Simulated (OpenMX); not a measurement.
# TiNi (Pm-3m) in OpenMX: single point with PBE

Aim: the single point of TiNi with PBE.

Program: OpenMX 3.8.5. These are calculated values, not measurements. Logs are shortened: lines on timing, memory, paths and dates and some standing lists are left out, and cuts for length are marked.

## 1. The undisturbed crystal

It takes space group Pm-3m (No. 221, cubic). Conventional cell: a = 2.988 Å, b = 2.988 Å, c = 2.988 Å, α = 90.00°, β = 90.00°, γ = 90.00°. Ni (site symmetry m-3m) is surrounded by 8 Ti at 2.59 Å. Ti (site symmetry m-3m) is surrounded by 8 Ni at 2.59 Å.

The cell comes from a database or a generator and needn't be the stable form of this composition.

## 2. Single point, PBE, collinear spin, ferromagnetic start (atom 2 moved by [-0.05, 0.0, 0.0] A)

File TiNi.dat:

```
System.CurrrentDirectory             ./
System.Name                          TiNi
DATA.PATH                            ./DFT_DATA13
level.of.stdout                      1
level.of.fileout                     1
Species.Number                       2
<Definition.of.Atomic.Species
  Ni  Ni6.0H-s2p2d1          Ni_PBE13H
  Ti  Ti7.0-s2p2d1           Ti_PBE13
Definition.of.Atomic.Species>

Atoms.Number                         2
Atoms.SpeciesAndCoordinates.Unit     FRAC
<Atoms.SpeciesAndCoordinates
    1  Ni    0.0000000000    0.0000000000    0.0000000000   9.500  8.500
    2  Ti    0.4832667693    0.5000000000    0.5000000000   6.500  5.500
Atoms.SpeciesAndCoordinates>

Atoms.UnitVectors.Unit               Ang
<Atoms.UnitVectors
     2.9880661300    0.0000000000    0.0000000000
     0.0000000000    2.9880661300    0.0000000000
     0.0000000000    0.0000000000    2.9880661300
Atoms.UnitVectors>

scf.XcType                           GGA-PBE
scf.SpinPolarization                 on
scf.ElectronicTemperature            580.226
scf.energycutoff                     700.0
scf.maxIter                          160
scf.EigenvalueSolver                 band
scf.Kgrid                            7 7 7
scf.Mixing.Type                      rmm-diisk
scf.Init.Mixing.Weight               0.01
scf.Min.Mixing.Weight                0.001
scf.Max.Mixing.Weight                0.2
scf.Mixing.History                   40
scf.Mixing.StartPulay                15
scf.criterion                        1.0e-8
MD.Type                              nomd
scf.fixed.grid                       0.000000000000 0.000000000000 0.000000000000
```

Potentials or basis: OpenMX 2013 PBE set, Ni6.0H-s2p2d1, Ti7.0-s2p2d1, grid cutoff 700 Ry.

Launch:

```
openmx TiNi.dat -nt 1 > TiNi.std
```

TiNi.out:

```text
Required cutoff energy (Ryd) for 3D-grids = 700.0000
      Used cutoff energy (Ryd) for 3D-grids = 713.1882, 713.1882, 713.1882
  Num. of grids of a-, b-, and c-axes = 48, 48, 48

  Num.Grid1.    48
  Num.Grid2.    48
  Num.Grid3.    48

  Cell_Volume =    180.039219556011 (Bohr^3)
  GridVol     =      0.001627958800 (Bohr^3)
  Cell vectors (bohr) of the grid cell (gtv)
    gtv_a =  0.117638046280,  0.000000000000,  0.000000000000
    gtv_b =  0.000000000000,  0.117638046280,  0.000000000000
    gtv_c =  0.000000000000,  0.000000000000,  0.117638046280
    |gtv_a| =  0.117638046280
    |gtv_b| =  0.117638046280
    |gtv_c| =  0.117638046280

***********************************************************

***********************************************************
                  SCF history at MD= 1
***********************************************************

   SCF=   1  NormRD=  1.000000000000  Uele= -41.743701063232
   SCF=   2  NormRD=  7.315067431015  Uele= -41.705674741651
   SCF=   3  NormRD=  7.290606134651  Uele= -41.702433312640
   SCF=   4  NormRD=  4.292558948797  Uele= -41.244848393402
   SCF=   5  NormRD=  4.478177951874  Uele= -41.735760256537
   SCF=   6  NormRD=  3.416315737752  Uele= -41.617527061655
   SCF=   7  NormRD=  2.844579196174  Uele= -41.693017592392
   SCF=   8  NormRD=  2.519174198845  Uele= -41.788807635060
   SCF=   9  NormRD=  2.137757286693  Uele= -41.792136448056
   SCF=  10  NormRD=  1.947748094158  Uele= -41.864716850365
[... 15 lines left out ...]
   SCF=  26  NormRD=  0.000300912272  Uele= -41.911191970783
   SCF=  27  NormRD=  0.000119965972  Uele= -41.911216546489
   SCF=  28  NormRD=  0.000038649122  Uele= -41.911228100429
   SCF=  29  NormRD=  0.000010166231  Uele= -41.911232203197
   SCF=  30  NormRD=  0.000002761560  Uele= -41.911233473450
   SCF=  31  NormRD=  0.000001776356  Uele= -41.911233641252
   SCF=  32  NormRD=  0.000000757084  Uele= -41.911233821120
   SCF=  33  NormRD=  0.000000276764  Uele= -41.911233898016
   SCF=  34  NormRD=  0.000000094357  Uele= -41.911233925850
   SCF=  35  NormRD=  0.000000028722  Uele= -41.911233934857

***********************************************************
        Total energy (Hartree) at MD = 1
***********************************************************

  Uele.        -41.911233934857

  Ukin.        107.428457396375
  UH0.       -2695.754891826014
  UH1.           0.008102849253
  Una.        -105.437603449453
  Unl.         -11.922794993080
  Uxc0.        -13.696264312194
  Uxc1.        -13.696264336413
  Ucore.      2506.021738165083
  Uhub.          0.000000000000
  Ucs.           0.000000000000
  Uzs.           0.000000000000
  Uzo.           0.000000000000
  Uef.           0.000000000000
  UvdW           0.000000000000
  Utot.       -227.049520506443

  Note:
[... 19 lines left out ...]
  (see also PRB 72, 045121(2005) for the energy contributions)

  Chemical potential (Hartree)      -0.241961342636

***********************************************************
           Eigenvalues (Hartree) of SCF KS-eq.
***********************************************************

   Chemical Potential (Hatree) =  -0.24196134263618
   Number of States            =  30.00000000000002
   Eigenvalues
              Up-spin           Down-spin

   kloop=0
   k1=  -0.42857 k2=  -0.42857 k3=  -0.42857

    1   -4.04872368041653  -4.04872368031160
    2   -2.59608360466108  -2.59608360454629
    3   -2.59602521543942  -2.59602521532338
    4   -2.59585522648352  -2.59585522637499
    5   -2.34992349579080  -2.34992349649204
    6   -1.48180744780031  -1.48180744850724
[... 14 lines left out ...]
   21    0.07274977611498   0.07274977577232
   22    0.07335251021030   0.07335250986041
   [... 4 higher levels ...]

   kloop=1
   k1=  -0.42857 k2=  -0.42857 k3=  -0.28571

    1   -4.04929023099999  -4.04929023089505
    2   -2.59548777320369  -2.59548777308916
    3   -2.59532935626910  -2.59532935615983
    4   -2.59482793237243  -2.59482793225700
    5   -2.35020909321211  -2.35020909391319
    6   -1.48210909448212  -1.48210909518937
[... 14 lines left out ...]
   21    0.08120265453804   0.08120265441488
   22    0.13083333781264   0.13083333757365
   [... 4 higher levels ...]

   [... 169 further k-points ...]

   kloop=171
   k1=   0.00000 k2=  -0.00000 k3=   0.00000

    1   -4.04874731858290  -4.04874731847791
    2   -2.59168851041747  -2.59168851030162
    3   -2.59168849975990  -2.59168849964406
    4   -2.59162066307245  -2.59162066296537
    5   -2.35296312713808  -2.35296312783870
    6   -1.47344121922448  -1.47344121992799
[... 14 lines left out ...]
   21    0.13282236896700   0.13282236906559
   22    0.13424420594907   0.13424420604257
   [... 4 higher levels ...]

***********************************************************
                   Mulliken populations
***********************************************************

  Total spin moment (muB)  -0.000000019

                    Up spin      Down spin     Sum           Diff
      1   Ni      9.059179255  9.059179253  18.118358508   0.000000001
      2   Ti      5.940820736  5.940820756  11.881641492  -0.000000020

 Sum of MulP: up   =    15.00000 down          =    15.00000
              total=    30.00000 ideal(neutral)=    30.00000

  Decomposed Mulliken populations

    1   Ni          Up spin      Down spin     Sum           Diff
            multiple
  s           0    0.999042824  0.999042824   1.998085648   0.000000000
   sum over m      0.999042824  0.999042824   1.998085648   0.000000000
  s           1    0.512890461  0.512890461   1.025780922   0.000000001
   sum over m      0.512890461  0.512890461   1.025780922   0.000000001
   sum over m+mul  1.511933285  1.511933284   3.023866569   0.000000001
  px          0    0.998525164  0.998525164   1.997050328   0.000000000
  py          0    0.998522690  0.998522689   1.997045379   0.000000000
  pz          0    0.998522690  0.998522690   1.997045380   0.000000000
   sum over m      2.995570543  2.995570543   5.991141087   0.000000000
  px          1    0.047450162  0.047450162   0.094900325   0.000000000
  py          1    0.047452351  0.047452351   0.094904702   0.000000000
  pz          1    0.047452318  0.047452318   0.094904636   0.000000000
   sum over m      0.142354832  0.142354831   0.284709663   0.000000000
   sum over m+mul  3.137925375  3.137925375   6.275850750   0.000000000
  d3z^2-r^2   0    0.871301325  0.871301325   1.742602650  -0.000000000
  dx^2-y^2    0    0.871649775  0.871649775   1.743299550  -0.000000000
  dxy         0    0.888749421  0.888749421   1.777498842   0.000000000
  dxz         0    0.888749402  0.888749402   1.777498804   0.000000000
  dyz         0    0.888870672  0.888870672   1.777741343   0.000000000
   sum over m      4.409320594  4.409320594   8.818641188   0.000000000
   sum over m+mul  4.409320594  4.409320594   8.818641188   0.000000000

    2   Ti          Up spin      Down spin     Sum           Diff
            multiple
  s           0    0.990715559  0.990715559   1.981431118  -0.000000000
   sum over m      0.990715559  0.990715559   1.981431118  -0.000000000
  s           1    0.354945300  0.354945300   0.709890600  -0.000000000
   sum over m      0.354945300  0.354945300   0.709890600  -0.000000000
   sum over m+mul  1.345660859  1.345660859   2.691321718  -0.000000000
  px          0    0.988727916  0.988727916   1.977455831   0.000000000
  py          0    0.988724095  0.988724095   1.977448189   0.000000000
  pz          0    0.988724088  0.988724088   1.977448177   0.000000000
   sum over m      2.966176099  2.966176099   5.932352197   0.000000000
  px          1    0.061442587  0.061442586   0.122885173   0.000000000
  py          1    0.061001452  0.061001452   0.122002904   0.000000000
  pz          1    0.061001428  0.061001428   0.122002856   0.000000000
   sum over m      0.183445467  0.183445466   0.366890933   0.000000001
   sum over m+mul  3.149621566  3.149621565   6.299243130   0.000000001
  d3z^2-r^2   0    0.252547361  0.252547370   0.505094731  -0.000000009
  dx^2-y^2    0    0.253092892  0.253092901   0.506185792  -0.000000009
  dxy         0    0.313022704  0.313022705   0.626045409  -0.000000001
  dxz         0    0.313022677  0.313022678   0.626045356  -0.000000001
  dyz         0    0.313852677  0.313852678   0.627705356  -0.000000001
   sum over m      1.445538312  1.445538332   2.891076644  -0.000000020
   sum over m+mul  1.445538312  1.445538332   2.891076644  -0.000000020

***********************************************************
       xyz-coordinates (Ang) and forces (Hartree/Bohr)
***********************************************************

<coordinates.forces
  2
    1    Ni     0.00000   0.00000   0.00000  -0.005022926632  0.000000000301 -0.000000004490
    2    Ti     1.44403   1.49403   1.49403   0.005015656403 -0.000000000302  0.000000004487
coordinates.forces>

***********************************************************
       Fractional coordinates of the final structure
***********************************************************

     1     Ni     0.00000000000000   0.00000000000000   0.00000000000000
     2     Ti     0.48326676930000   0.50000000000000   0.50000000000000
```

Wall time 3.2 min (1 thread of Arm Neoverse V2, shared host); peak memory 1.3 GiB.

What came out:

* Free energy: -6178.3525 eV
* Largest force: 0.258 eV/Å
* Band gap on the k mesh: none (metal or under the smearing width)
* Net moment: 0.00 μB per cell
* Mulliken charges: Ni -0.12; Ti +0.12 e

Forces in eV/Å, atoms in the order of the input:
```
Ni  -0.258  0.000  0.000
Ti   0.258  0.000  0.000
```

Caveat: Mulliken charges move with the basis; the basis of atomic orbitals isn't converged, which shifts pressures, moduli and gaps.
